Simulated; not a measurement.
# Ti3O4 (I4/mmm): notebook

The runs below take Ti3O4 through relaxation of cell and atoms, with PBEsol.

Everything below comes from runs of the program. Logs are shortened: lines on timing, memory, paths and dates and some standing lists are left out, and cuts for length are marked.

## 1. The structure

Symmetry: I4/mmm, No. 139, tetragonal system. The conventional cell has a = 4.132 Å, b = 4.132 Å, c = 8.178 Å, α = 90.00°, β = 90.00°, γ = 90.00°. Ti (site symmetry -4m2) is surrounded by 6 O at 2.04 to 2.07 Å. Ti (site symmetry 4/mmm) has 6 O at 2.07 to 2.09 Å as nearest neighbours. Around O (site symmetry 4mm) lie 5 Ti at 2.07 to 2.09 Å. O (site symmetry mmm) has 4 Ti at 2.04 to 2.07 Å as nearest neighbours.

The cell comes from a database or a generator and needn't be the stable form of this composition.

## 2. Relaxation of cell and atoms, PBEsol

input.yaml

```yaml
crystal:
  lattice:
    - [-2.06590889, 2.06590889, 4.08913398]
    - [2.06590889, -2.06590889, 4.08913398]
    - [2.06590889, 2.06590889, -4.08913398]
  atoms:
    - { symbol: Ti, position: [0.75, 0.25, 0.5] }
    - { symbol: Ti, position: [0.5, 0.5, 0.0] }
    - { symbol: Ti, position: [0.25, 0.75, 0.5] }
    - { symbol: O, position: [0.75588486, 0.75588486, 0.0] }
    - { symbol: O, position: [0.5, 0.0, 0.5] }
    - { symbol: O, position: [0.24411514, 0.24411514, 0.0] }
    - { symbol: O, position: [0.0, 0.5, 0.5] }
hamiltonian:
  xc: pbesol
  pseudopotentials: { kind: paw }
kpoints:
  mp_grid: { grid: [9, 9, 9] }
scf:
  occupations: { method: fermi_dirac, width: 0.05 }
output:
  forces: true
  stress: true
  eigenvalues: true
relax:
  f_tol: 0.01
  max_steps: 40
  cell: { stress_tol: 0.05 }
```

Potentials or basis: built-in PAW.

Started as:

```
dft run input.yaml --threads 4 --pin off --max-ram 11264MiB --backend cpu --events-out ev --progress --plain --runs-dir out
```

What it wrote:

```text
Warning: RAYON_NUM_THREADS=4 ignored (pool sized by the plan → 4); use --threads N
Engine: dft, aarch64-unknown-linux-gnu
Pseudopotentials: kind: paw
Pseudopotential: Ti, paw, valence charge 12, recommended cutoff 420 eV (normal), Ti.paw
Pseudopotential: O, paw, valence charge 6, recommended cutoff 420 eV (normal), O.paw
Functional definition: PBEsol
  exchange = pbesol_x
  correlation = pbesol_c
Crystal: 7 atoms, lattice volume = 69.809 Å³
Basis set: ecut = 420 eV, 1361 PW (Γ), exchange–correlation on 72×72×72 points (8 copies of the dense FFT grid, shifted against one another)
Bands: 37, of which v1, the nominal top of the filled ones, is band 30 counted from 1 (29 counted from 0)
Symmetry: 16 space group operations
Space group: I4/mmm (ITA 139), of the structure as read, at distance tolerance 4.1e-5 Å
k-points: 75 of 729
Non-local potential: Ti, projectors of the file, l = 0: 3, l = 1: 2, l = 2: 3, l = 3: 1
Non-local potential: O, projectors of the file, l = 0: 2, l = 1: 2, l = 2: 1
PAW form: soft (Blöchl's): semilocal exchange-correlation on the pseudo side does not see the compensation charge
PAW frozen core: Ti, regenerated for the run's functional, and the local potential with it (the file was generated under x = pbe(κ = 0.804, μ = 0.2195149727645171), c = pbe(β = 0.06672455060314922))
PAW frozen core: O, regenerated for the run's functional, and the local potential with it (the file was generated under x = pbe(κ = 0.804, μ = 0.2195149727645171), c = pbe(β = 0.06672455060314922))
PAW one-centre angular grid: Ti, 590 points (default); XC on 64 Gauss nodes
PAW one-centre angular grid: O, 110 points (default); XC on 64 Gauss nodes
Initial density: superposition of atomic densities (neutral atoms: chi_scale 0, normalization atom), corrected by the library's trained network
Initial wavefunctions: pseudopotential atomic-orbital guess
Functional: x = pbesol(κ = 0.804, μ = 0.12345679012345678), c = pbesol(β = 0.046)
SCF iter   1: F=—  HF=-9675.265267 eV  |F-HF|=—  |Δ(HF+E_count)|=         —  Δρ=1.91e-2  dr2=2.42e-1  ethr=1.77e-3  ⟨swp⟩=5.1  Hψ=10827  notcnv=0  defer=4
preconditioner: auto → LDOS  [metal: Δε(μ)=0.048 eV  Ē_g=9.996 eV  σ=0.050 eV  W_gap=0.23  n_scr=22 (ndim 8)  ℏωp=26.7 eV  f_vac=0.024  D(μ)=2.35/eV (n_scr^D=14)  β→1.0]
SCF iter   2: F=—  HF=-9675.251272 eV  |F-HF|=—  |Δ(HF+E_count)|=   1.40e-2  Δρ=1.67e-2  dr2=1.33e-1  ethr=4.04e-4  ⟨swp⟩=2.1  Hψ=5242  notcnv=0  defer=1
SCF iter   3: F=—  HF=-9675.216464 eV  |F-HF|=—  |Δ(HF+E_count)|=   3.48e-2  Δρ=2.25e-3  dr2=2.81e-3  ethr=2.22e-4  ⟨swp⟩=2.2  Hψ=4639  notcnv=0  defer=1
SCF iter   4: F=—  HF=-9675.215952 eV  |F-HF|=—  |Δ(HF+E_count)|=   5.11e-4  Δρ=4.38e-4  dr2=1.17e-4  ethr=4.69e-6  ⟨swp⟩=2.0  Hψ=3895  notcnv=0  defer=1
SCF iter   5: F=—  HF=-9675.215939 eV  |F-HF|=—  |Δ(HF+E_count)|=   1.36e-5  Δρ=7.62e-5  dr2=2.12e-6  ethr=1.95e-7  ⟨swp⟩=2.1  Hψ=3828  notcnv=0  defer=1
SCF iter   6: F=—  HF=-9675.215950 eV  |F-HF|=—  |Δ(HF+E_count)|=   1.08e-5  Δρ=1.44e-5  dr2=7.89e-8  ethr=1.67e-10  ⟨swp⟩=4.4  Hψ=12507  notcnv=0
SCF iter   7: F=-9675.215950 eV  HF=-9675.215950 eV  |F-HF|=1.40e-9  |Δ(HF+E_count)|=   2.74e-8  Δρ=2.96e-6  dr2=4.41e-9  ethr=1.31e-10  ⟨swp⟩=2.1  Hψ=9274  notcnv=0
SCF 1 converged in 7 iterations: F = -9675.215950 eV  dr2 = 4.41e-9
relax step   1: F+E_penalty+E_count = -9675.21594954 eV  Δ(F+E_penalty+E_count) = +0.000e0 eV  max|allowed force component| = 1.025e-2 eV/Å  Δτ_max = 0.0000 Å  P = -5.738 GPa  Ω = 69.809 Å³  (7 SCF iters, dr2 threshold 1.00e-7 eV, accepted)
Crystal: 7 atoms, lattice volume = 68.548 Å³
Basis set: ecut = 420 eV, 1329 PW (Γ), exchange–correlation on 72×72×72 points (8 copies of the dense FFT grid, shifted against one another)
Initial density: handed on by an earlier stage of this run
Initial wavefunctions: those handed on with the density
iter 1 solved again at ethr=4.91e-6 eV; its pass at ethr=3.10e-3 eV (dr2=2.94e-3 eV) is discarded
SCF iter   1: F=—  HF=-9675.251560 eV  |F-HF|=—  |Δ(HF+E_count)|=         —  Δρ=1.95e-3  dr2=3.19e-3  ethr=4.91e-6  ⟨swp⟩=2.0  Hψ=16318  notcnv=0
preconditioner: auto → LDOS  [metal: Δε(μ)=0.005 eV  Ē_g=10.161 eV  σ=0.050 eV  W_gap=0.02  n_scr=22 (ndim 8)  ℏωp=26.9 eV  f_vac=0.019  D(μ)=2.43/eV (n_scr^D=14)  β→1.0]
SCF iter   2: F=—  HF=-9675.251129 eV  |F-HF|=—  |Δ(HF+E_count)|=   4.32e-4  Δρ=1.45e-3  dr2=1.05e-3  ethr=4.91e-6  ⟨swp⟩=2.0  Hψ=4434  notcnv=0
SCF iter   3: F=—  HF=-9675.250871 eV  |F-HF|=—  |Δ(HF+E_count)|=   2.57e-4  Δρ=4.10e-4  dr2=9.39e-5  ethr=1.75e-6  ⟨swp⟩=2.0  Hψ=4122  notcnv=0
SCF iter   4: F=—  HF=-9675.250857 eV  |F-HF|=—  |Δ(HF+E_count)|=   1.46e-5  Δρ=8.13e-5  dr2=4.62e-6  ethr=1.56e-7  ⟨swp⟩=2.0  Hψ=3861  notcnv=0
[... 40 lines left out ...]
SCF 6 converged in 4 iterations: F = -9675.248834 eV  dr2 = 8.12e-9
relax step   6: F+E_penalty+E_count = -9675.24883358 eV  Δ(F+E_penalty+E_count) = -2.593e-4 eV  max|allowed force component| = 1.457e-4 eV/Å  Δτ_max = 0.0005 Å  P = -0.002 GPa  Ω = 68.030 Å³  energy of the carried Pulay correction = +2.299e-4 eV  (4 SCF iters, dr2 threshold 8.33e-8 eV, accepted)
iter 1 solved again at ethr=1.88e-8 eV; its pass at ethr=3.10e-3 eV (dr2=1.13e-5 eV) is discarded
SCF iter   1: F=—  HF=-9675.248674 eV  |F-HF|=—  |Δ(HF+E_count)|=         —  Δρ=6.12e-6  dr2=1.11e-8  ethr=1.88e-8  ⟨swp⟩=4.3  Hψ=19232  notcnv=0
SCF iter   2: F=—  HF=-9675.248676 eV  |F-HF|=—  |Δ(HF+E_count)|=   2.79e-6  Δρ=4.99e-6  dr2=1.37e-8  ethr=1.85e-11  ⟨swp⟩=3.2  Hψ=6146  notcnv=0
SCF iter   3: F=—  HF=-9675.248676 eV  |F-HF|=—  |Δ(HF+E_count)|=   2.58e-9  Δρ=1.37e-6  dr2=7.13e-10  ethr=1.85e-11  ⟨swp⟩=2.0  Hψ=3947  notcnv=0
SCF iter   4: F=-9675.248676 eV  HF=-9675.248676 eV  |F-HF|=5.46e-12  |Δ(HF+E_count)|=  8.19e-11  Δρ=1.60e-7  dr2=7.88e-12  ethr=1.00e-12  ⟨swp⟩=4.6  Hψ=11788  notcnv=0
SCF 7 converged in 4 iterations: F = -9675.248676 eV  dr2 = 7.88e-12
relax step   7: F+E_penalty+E_count = -9675.24867638 eV  Δ(F+E_penalty+E_count) = +1.572e-4 eV  max|allowed force component| = 1.429e-4 eV/Å  Δτ_max = 0.0000 Å  P = -0.005 GPa  Ω = 68.030 Å³  stress off target by 7.59e-3 GPa  SCF on the basis re-selected at this cell (its energy is not comparable with the rows above)  (4 SCF iters)
basis re-selected at this cell: Δ(F+E_penalty+E_count) = +1.572e-4 eV, ΔP = -0.003 GPa vs the last step (what re-selecting the basis moved, of the pressure what is left beyond the Pulay correction that the steps carried, after the strain that the cell walked since its last selection, with what the two solves' SCF thresholds leave and, on support functions, any second-order correction that the steps lacked; it is no measure of the basis error at this ecutwfc). This SCF's stress stands 7.59e-3 GPa from its target on what of the cell is left free (relax.cell.stress_tol is 5.00e-2 GPa) and its largest allowed force component is 1.43e-4 eV/Å (relax.f_tol is 1.00e-2 eV/Å): within both
SCF converged after 4 iterations
Free energy (F): -9675.248676 eV
Harris-Foulkes:  -9675.248676 eV  (|F-HF|=5.46e-12)
Internal energy: -9675.229278 eV  (E = F + TS)
E sigma→0 (E₀):  -9675.238977 eV
Entropy (-TS):   -0.019398 eV (-2.771 meV/atom)
Fermi energy:    15.134573 eV
--- Per-component energies (eV) ---
  E_band       = -381.562204
  E_kinetic    = 1528.786179
  E_local      = -3448.705837  (includes V_loc(G=0)·N_el)
  E_nonlocal   = 217.917046
  E_hartree    = 1359.857855
  E_xc         = -587.082579
  E_vxc        = -746.219265  (∫ρ·V_xc dr)
  E_paw        = -3676.513762  (= ΣΔE_a)
  E_vpaw       = -653.066080  (= ΣTr[D̂ρ^β])
  E_aug_tail   = 0.010109  (compensation charges beyond the density's cutoff)
  E_ewald      = -5070.057593
  E_core_change = 0.559305  (= ΣΔE_core)
  E_smearing   = -0.019398  (= −TS)
  E_closure    = 0.000000  (closes the sum)
  Σ components = -9675.248676   (vs F -9675.248676, Δ=0.00e0)
--- Forces (eV/Å), atoms counted from 1 ---
  atom   1  Ti     0.00000000    -0.00000000     0.00000000
  atom   2  Ti     0.00000000     0.00000000    -0.00000000
  atom   3  Ti    -0.00000000    -0.00000000     0.00000000
  atom   4  O      0.00000000    -0.00000000     0.00014288
  atom   5  O      0.00000000     0.00000000     0.00000000
  atom   6  O      0.00000000    -0.00000000    -0.00014288
  atom   7  O      0.00000000     0.00000000    -0.00000000
  max |Σ_I F_I| component: 7.37e-18 eV/Å
--- Stress (GPa, compression-positive) ---
       -0.003524       0.000000      -0.000000
        0.000000      -0.003524      -0.000000
        0.000000       0.000000      -0.007590
  P = ⅓ Tr σ = -0.0049 GPa (-0.049 kbar)
--- Band table (eV; the first three rows and the last of 75) ---
  k-point 0: bands = ["-42.8686", "-42.7425", "-42.5952", "-19.4522", "-19.4515", "-19.4515", "-19.2628", "-19.2198", "-19.2198", "-18.9923", "-18.9923", "-18.8246", "-6.5339", "-5.7501", "-5.2264", "-4.3888", "8.0245", "8.1218", "8.1218", "8.1445", "8.6108", "8.6108", "8.7339", "9.6087", "9.6087", "10.8909", "11.1668", "11.1668", "12.1755", "14.4327", "14.4327", "15.5176", "15.6107", "15.6107", "15.8113", "16.2568", "16.8654"]
  k-point 1: bands = ["-42.8605", "-42.7483", "-42.5971", "-19.5205", "-19.4007", "-19.4000", "-19.3421", "-19.2447", "-19.1547", "-19.0427", "-18.9793", "-18.8219", "-6.4003", "-5.6675", "-5.1595", "-4.3646", "7.6835", "7.9639", "7.9762", "8.1265", "8.2512", "8.6283", "9.0186", "9.1167", "9.3133", "10.7323", "10.7350", "11.0055", "12.7510", "14.5261", "14.5555", "15.6536", "15.6540", "15.8137", "16.3789", "16.4850", "16.8251"]
  k-point 2: bands = ["-42.8392", "-42.7630", "-42.6026", "-19.6114", "-19.4389", "-19.3472", "-19.3465", "-19.2680", "-19.1272", "-19.0891", "-18.9512", "-18.8209", "-6.0500", "-5.4556", "-4.9906", "-4.3020", "6.9884", "7.2289", "7.8310", "7.9260", "8.1458", "8.1801", "8.5511", "8.6648", "8.9999", "10.0584", "10.3317", "10.8975", "13.9105", "14.8084", "14.8911", "15.9180", "16.0064", "16.2756", "16.7602", "16.7978", "16.9133"]
  k-point 74: bands = ["-42.8415", "-42.7464", "-42.6189", "-19.5272", "-19.5188", "-19.3679", "-19.2060", "-19.1366", "-19.0834", "-19.0597", "-19.0538", "-18.9439", "-6.0593", "-5.9477", "-4.9013", "-4.8408", "7.4974", "7.7054", "7.8375", "8.0297", "9.2583", "9.4153", "9.6358", "9.6514", "9.8939", "10.1512", "10.5712", "10.6776", "12.5575", "12.8074", "12.8110", "15.1171", "16.2209", "16.5631", "16.6085", "16.7476", "17.2641"]
--- Relaxed structure (5 steps of the walk, 5 accepted, 2 SCFs on fresh bases) ---
  F+E_penalty+E_count = -9675.24867638 eV   max|allowed force component| = 1.429e-4 eV/Å   (the final SCF, on the basis selected at the relaxed cell)
  cell:  # Å, volume = 68.0301 Å³
    - [-2.049843319099848, 2.049843319099848, 4.047620268031792]
    - [2.049843319099848, -2.049843319099848, 4.047620268031792]
    - [2.049843319099848, 2.049843319099848, -4.047620268031792]
  atoms:
    - { symbol: Ti, position: [0.75, 0.24999999999999997, 0.5] }
    - { symbol: Ti, position: [0.49999999999999994, 0.49999999999999994, 2.9744544818261808e-34] }
    - { symbol: Ti, position: [0.24999999999999997, 0.75, 0.5] }
    - { symbol: O, position: [0.7577246651620417, 0.7577246651620417, 1.9100451422056598e-34] }
    - { symbol: O, position: [0.5, 7.599166191555759e-20, 0.5] }
    - { symbol: O, position: [0.24227533483795818, 0.24227533483795818, 2.4597855096233698e-34] }
    - { symbol: O, position: [7.599166191555737e-20, 0.5, 0.5] }
```

Wall time 22 s (4 threads of Arm Neoverse V2, shared host); peak memory 0.46 GiB.

What came out:

```
Free energy                            : -9675.2487 eV
Relaxed volume                         : 9.72 Å³/atom
Relaxed cell                           : a = 4.979 Å, b = 4.979 Å, c = 4.979 Å, α = 131.37°, β = 131.37°, γ = 71.22°
Space group after relaxing (to 0.05 Å) : I4/mmm (No. 139)
Energy gained by relaxing              : 4.7 meV/atom
Ionic steps                            : 7
Pressure after relaxing                : 0.0 GPa
Band gap on the k mesh                 : none (metal or under the smearing width)
```

Step by step:
```tsv
step	energy change (eV)	largest force (eV/Å)	volume (Å³)
1	0.0000	0.0103	69.81
2	-0.0349	0.0086	68.55
3	-0.0395	0.0043	68.06
4	-0.0394	0.0011	68.08
5	-0.0326	0.0005	68.08
6	-0.0329	0.0001	68.03
7	-0.0327	0.0001	68.03
```

Final structure:
```xyz
7
Lattice="-2.0498 2.0498 4.0476 2.0498 -2.0498 4.0476 2.0498 2.0498 -4.0476" Properties=species:S:1:pos:R:3 pbc="T T T"
Ti    0.0000    2.0498    2.0238
Ti    0.0000    0.0000    4.0476
Ti    2.0498    0.0000    2.0238
O     0.0000    0.0000    6.1340
O     0.0000    2.0498    0.0000
O     0.0000    0.0000    1.9613
O     2.0498    0.0000    0.0000
```

Caveat: the plane-wave basis is chosen anew once the cell has moved, so the energies of steps on either side of that aren't comparable; the pressure holds a Pulay correction of +0.7 GPa for the finite cutoff; semilocal functionals often make such compounds metallic where correlation or magnetic order opens a gap, which also shifts bond lengths; the PAW data sets come from PBE, with cores solved anew for the run's functional, which leaves a small shift of forces and pressure.

[end of part 1 of 2]
